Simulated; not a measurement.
**Co$_{2}$Ge: pressure against volume**

Co$_{2}$Ge, P6_3/mmc, a = 3.947 Å, c = 4.932 Å. The structure is a Materials Project entry; whether it is the stable form wasn't checked. The program: PBEsol, PAW, 420 eV, Γ-centred 12×12×8 mesh on 6 atoms, Gaussian smearing 0.10 eV; no spin polarisation. Shape and atoms are relaxed at each volume; pressure is positive in compression.

| V (Å³/atom) | P (GPa) |
| --- | --- |
| 9.760 | 39.67 |
| 10.093 | 27.06 |
| 10.426 | 16.45 |
| 10.759 | ? |
| 11.091 | 0.00 |
| 11.424 | -6.33 |
| 11.757 | -11.65 |
| 12.201 | -17.43 |

**Question.** Take V0 = 11.091 Å³/atom, fit the third-order Birch–Murnaghan form to the other rows, and predict the missing pressure.

**Answer.** With the Eulerian strain f = ½[(V0/V)^(2/3) − 1] and y = P/[3f(1 + 2f)^(5/2)], the form is the line y = B0 + 1.5 B0 (B0′ − 4) f. Rows (f, y): 0.04448, 240.2; 0.03244, 237.6; 0.02104, 235.1; -0.00976, 227.1; -0.01907, 224.4; -0.03080, 221.1. Means f = 0.006388, y = 230.92; Σ(Δf)² = 0.004636, ΣΔfΔy = 1.182; the slope is their ratio. y = 229.3 + 254.9 f GPa, so B0 = 229.3 GPa and B0′ = 4 + 2 × (254.9)/(3 × 229.3) = 4.74. At V = 10.759, f = 0.01023, y = 231.91 and P = 7.49 GPa. The run gave 7.52 GPa, so the fit is 0.03 GPa too low, within the rms miss on the fitted rows (0.03 GPa).

Spin polarisation was left out, and a magnetic state may lie lower.

Wall time of the runs with 6 atoms in the input, where recorded: PBEsol fixed-volume relaxation (7 runs), 2 to 2.5 min each; PBEsol cell relaxation, 2.8 min. They ran on one thread of Arm Neoverse N1. The times give a sense of scale, and aren't a controlled comparison. The hosts were shared, so the times are rough. The program was a development build.
